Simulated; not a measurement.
Crystal: CdO2.

```
Cd O
1.0
     3.47623    0.00000    0.00000
    -1.73811    3.01050    0.00000
     0.00000    0.00000    4.14808
Cd O
1 2
Direct
  0.00000 0.00000 0.00000
  0.33333 0.66667 0.24422
  0.66667 0.33333 0.75578
```

The cell comes from a database or a generator and needn't be the stable form of this composition.

| Quantity | Value |
| --- | --- |
| Program | unnamed code |
| Task | single point |
| Functional | PBE |
| Potentials or basis | built-in PAW |
| Cutoff | 420 eV (not typed: the program's choice for these potentials) |
| k mesh | 9 × 9 × 7 |
| Occupations | fermi-dirac, width 0.05 eV |
| Spin | no spin polarisation |

On this cell: pressure -5.4 GPa; largest force 0.090 eV/Å; band gap on the k mesh none (metal or under the smearing width).

The same run follows on a disturbed copy (atoms moved at random, drawn with an rms of 0.05 Å):

```
Cd O
1.0
     3.47623    0.00000    0.00000
    -1.73811    3.01050    0.00000
     0.00000    0.00000    4.14808
Cd O
1 2
Direct
  0.99450 0.00472 0.99246
  0.34136 0.66529 0.24291
  0.68025 0.34163 0.74211
```

What does the disturbed cell give?

The energy (extrapolated to zero smearing) moves by +7.2 meV/atom; pressure -6.1 GPa; largest force 0.515 eV/Å; band gap on the k mesh none (metal or under the smearing width).

Forces on the atoms (eV/Å):
```
Cd   0.514 -0.036  0.002
O   -0.254  0.006 -0.179
O   -0.259  0.030  0.177
```

Stress tensor (GPa, compression positive):
```
-5.93  0.01  0.02
 0.01 -6.21  0.00
 0.02  0.00 -6.29
```

Time and hardware: of two timed runs behind this (PBE single point; inputs of 3 atoms), the shorter took 1.9 s of wall time and the longer 11 s, on 2 threads of Arm Neoverse V1. Launch command: `dft run input.yaml --threads 2 --pin off --max-ram 5120MiB --backend cpu --events-out ev --progress --plain --runs-dir out`. The hosts were shared, and the program was a development build.
